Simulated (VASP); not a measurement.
**ZrPbO3: single point with PBEsol**

The system is ZrPbO3.

```xyz
5
Lattice="4.1173 0.0000 0.0000 0.0000 2.9310 2.9963 0.0000 -2.9310 2.9963" Properties=species:S:1:pos:R:3 pbc="T T T"
Zr    2.0586    0.0000    3.0441
Pb    0.0000    0.0000    5.6975
O     2.0586   -1.5619    1.7698
O     2.0586    1.5619    1.7698
O     0.0000    0.0000    3.3413
```

The cell comes from a database or a generator and needn't be the stable form of this composition.

```
Program             : VASP 6.6.1
Task                : single point
Functional          : PBEsol
Potentials or basis : VASP PAW PBE potentials, release 64 (Zr_sv, Pb_d, O)
Cutoff              : 520 eV
k mesh              : 6 × 6 × 6
Occupations         : gaussian, width 0.02 eV
Spin                : non-collinear spin, zero start, spin-orbit coupling
Starting moments    : [[0.0, 0.0, 0.0], [0.0, 0.0, 0.0], [0.0, 0.0, 0.0], [0.0, 0.0, 0.0], [0.0, 0.0, 0.0]] μB
```

```
Pressure                                              : 0.1 GPa
Largest force                                         : 0.056 eV/Å
Net moment                                            : 0.00 μB per cell
Valence electrons inside the program's atomic spheres : Zr 9.74; Pb 11.78; O 5.00, 5.03
```

Forces on the atoms (eV/Å):
```
Zr   0.000  0.000  0.003
Pb   0.000  0.000 -0.056
O    0.000 -0.010  0.004
O    0.000  0.010  0.004
O    0.000  0.000  0.045
```

Stress tensor (GPa, compression positive):
```
 0.09  0.00  0.00
 0.00  0.14  0.00
 0.00  0.00 -0.06
```

Moments on the atoms (μB; x, y, z):
```
Zr  0.00 0.00 0.00
Pb  0.00 0.00 0.00
O   0.00 0.00 0.00
O   0.00 0.00 0.00
O   0.00 0.00 0.00
```

Run time: 20 min on 1 thread of AMD EPYC 9R45 96-Core Processor (Zen 5) (shared host), peak memory 0.64 GiB.

Caveat: the PAW data sets were made with another functional, which shifts forces and pressure a little.
